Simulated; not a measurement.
## Li2ZrN2 (P-3m1), ideal shear of a crystal plane

Computed with DFT PBEsol, scalar-relativistic, plane waves, PAW. Cutoff 420 eV, Γ-centred 9×9×3 k-points, Gaussian smearing of 0.05 eV. No spin polarisation. Energies are free energies at this smearing, counted from the undisturbed cell; pressure is positive in compression.

Zero of the scan (relaxed at this level; it needn't be the usual structure):

```yaml
crystal:
  lattice:
    - [-3.25849, 0.00000, 0.00000]
    - [-1.62925, -2.82194, 0.00000]
    - [0.00000, 0.00000, 10.83616]
  atoms:
    - { symbol: Li, position: [0.66667, 0.66667, 0.94129] }
    - { symbol: Li, position: [0.66667, 0.66667, 0.44129] }
    - { symbol: Li, position: [0.33333, 0.33333, 0.05871] }
    - { symbol: Li, position: [0.33333, 0.33333, 0.55871] }
    - { symbol: Zr, position: [0.00000, 0.00000, 0.75000] }
    - { symbol: Zr, position: [0.00000, 0.00000, 0.25000] }
    - { symbol: N, position: [0.66667, 0.66667, 0.13872] }
    - { symbol: N, position: [0.66667, 0.66667, 0.63872] }
    - { symbol: N, position: [0.33333, 0.33333, 0.86128] }
    - { symbol: N, position: [0.33333, 0.33333, 0.36128] }
```

The cut lies on the cell's a–b face, a (0 0 1) plane (indices in the standard cell, whose axes needn't be the Cartesian ones shown) of area 9.20 Å², between layers 1.27 Å apart. Vector c is tilted by f times 1·a + 0·b (length 3.258 Å) with the atoms' Cartesian places fixed: one unrelaxed fault a cell. The traction is dγ/du, the slope of γ against the slip u in Å. Some rows repeat others by symmetry and weren't run.

| f | γ (mJ/m²) | traction (GPa) |
| --- | --- | --- |
| 0.0000 | 0 | 0.0 |
| 0.1000 | 207 | 12.4 |
| 0.2000 | 776 | 21.6 |
| 0.3000 | 1538 | 23.7 |
| 0.4000 | 2208 | 15.8 |
| 0.5000 | 2478 | 0.0 |
| 0.6000 | 2208 | -15.8 |
| 0.7000 | 1538 | -23.7 |
| 0.8000 | 776 | -21.6 |
| 0.9000 | 207 | -12.4 |

Task: Read off the first barrier and the stress needed to climb it, and compare with Frenkel's sinusoid.

Result: The first sampled maximum lies at f = 0.500, a slip of 1.63 Å, with γ ≈ 2478 mJ/m², which stands in for the unstable fault energy γ_us, and the steepest sampled slope before it is 23.7 GPa. A sinusoid γ = γ_us sin²(πu/λ) with its maximum there has λ = 3.26 Å and a largest slope πγ_us/λ = 23.9 GPa (1 mJ/m² per Å = 0.01 GPa). The stand-in is too high: the stress and forces give a traction of 29.8 GPa across the line at this point, so it is no saddle, and slip that bends off the line crosses lower.

Task: Is there a metastable fault on this line?

Result: Apart from points where γ returns to about zero, no local minimum shows among the samples, so at this sampling the line offers no fault for a dislocation to split on; a fault can still lie off the line.

The cut is rigid; relaxing the faces lowers these energies and usually the stresses.

Cost: 6 runs of about 4 core-minutes in all, on Arm Neoverse N1 (shared hosts).